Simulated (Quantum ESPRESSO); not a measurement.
Cu3Pd under changes of volume

One of the cells (12.561 Å³/atom); the others are scaled copies at fixed shape and fractional positions:

```xyz
4
Lattice="3.6900 0.0000 0.0000 0.0000 3.6900 0.0000 0.0000 0.0000 3.6900" Properties=species:S:1:pos:R:3 pbc="T T T"
Pd    0.0000    0.0000    0.0000
Cu    1.8450    1.8450    0.0000
Cu    1.8450    0.0000    1.8450
Cu    0.0000    1.8450    1.8450
```

| Item | Value |
| --- | --- |
| Program | Quantum ESPRESSO 7.5 |
| Functional | LDA |
| Potentials or basis | GBRV 1.5 LDA |
| Cutoff | 762 eV |
| Density cutoff | 6095 eV |
| k mesh | 7 × 7 × 7 |
| Occupations | fermi-dirac, width 0.05 eV |
| Spin | no spin polarisation |

```tsv
volume (Å³/atom)	energy over the lowest point (meV/atom)	pressure (GPa)
11.807	0.00	0.1
12.058	2.36	-3.8
12.310	10.51	-7.3
12.561	23.90	-10.4
12.812	?	?
13.063	63.79	-15.5
13.315	89.21	-17.6
```

Problem. What does the run at 12.812 Å³/atom give?

Solution. Energy over the lowest point 41.86 meV/atom; pressure -13.1 GPa.

Worked out: A Birch-Murnaghan fit of order 3 (a polynomial in V^(-2/3)) to the other rows has its minimum at 11.84 Å³/atom with B0 = V·E''(V) = 199 GPa and B' = 5.2. It gives 41.85 meV/atom at 12.812 Å³/atom, against the run's 41.86, and -dE/dV = -12.8 GPa, against -13.1.

Energies are extrapolated to zero smearing.

Time and hardware: 7 timed runs behind this (LDA single point; inputs of 4 atoms) took 37 to 47 s of wall time each (median 39 s), on 2 MPI ranks of Intel Xeon Platinum 8259CL (Skylake/Cascade Lake). Launch command: `OMP_NUM_THREADS=1 mpirun -n 2 pw.x -nk 2 -in pw.in > pw.out`. The hosts were shared with other jobs.
